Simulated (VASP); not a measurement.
Input of a VASP 6.6.1 run:

INCAR

```
SYSTEM = Nb3Si
PREC     = Accurate       ! precision mode
ENCUT    = 520            ! plane-wave cutoff, eV
EDIFF    = 1E-7           ! SCF threshold, eV
ISMEAR   = -1             ! smearing method
SIGMA    = 0.15           ! smearing width, eV
LREAL    = .False.        ! projectors in reciprocal space
LASPH    = .True.         ! aspherical terms in the spheres
NELM     = 100            ! most SCF steps
ALGO     = Fast           ! electronic algorithm
ISIF     = 2              ! what is computed and relaxed
LWAVE    = .False.        ! write WAVECAR
LCHARG   = .True.         ! write CHGCAR
GGA      = PE             ! functional
LELF     = .True.         ! ELF
LVHAR    = .True.       
NBANDS   = 30             ! bands
```

Contents of KPOINTS:

```
regular mesh
0
Gamma
  6 6 6
  0 0 0
```

File POSCAR:

```
Nb3Si
1.0
    4.2200000000      0.0000000000      0.0000000000
    0.0000000000      4.2200000000      0.0000000000
    0.0000000000      0.0000000000      4.2200000000
Nb Si
3 1
Direct
    0.0000000000      0.5000000000      0.5000000000
    0.5000000000      0.0000000000      0.5000000000
    0.5000000000      0.5000000000      0.0000000000
    0.0000000000      0.0000000000      0.0000000000
```

Potentials or basis: VASP PAW PBE potentials, release 64 (Nb_sv, Si).

Run with:

```console
$ cat potpaw_PBE.64/Nb_sv/POTCAR potpaw_PBE.64/Si/POTCAR > POTCAR
$ mpirun -np 1 vasp_std > vasp.out
```

Question: What does it give for the pressure?

Answer: -15.4 GPa.

Question: Predict the band gap on the k mesh.

Answer: None (metal or under the smearing width).

Caveat: so large a pressure means that the cell lies far from this level's equilibrium, or that cutoff or potentials fall short.

Run time: the PBE single point behind this (4 atoms in its input) needed 51 s (wall time) on one MPI rank of Intel Xeon 6975P-C (Granite Rapids). The host was shared, so the time is rough.
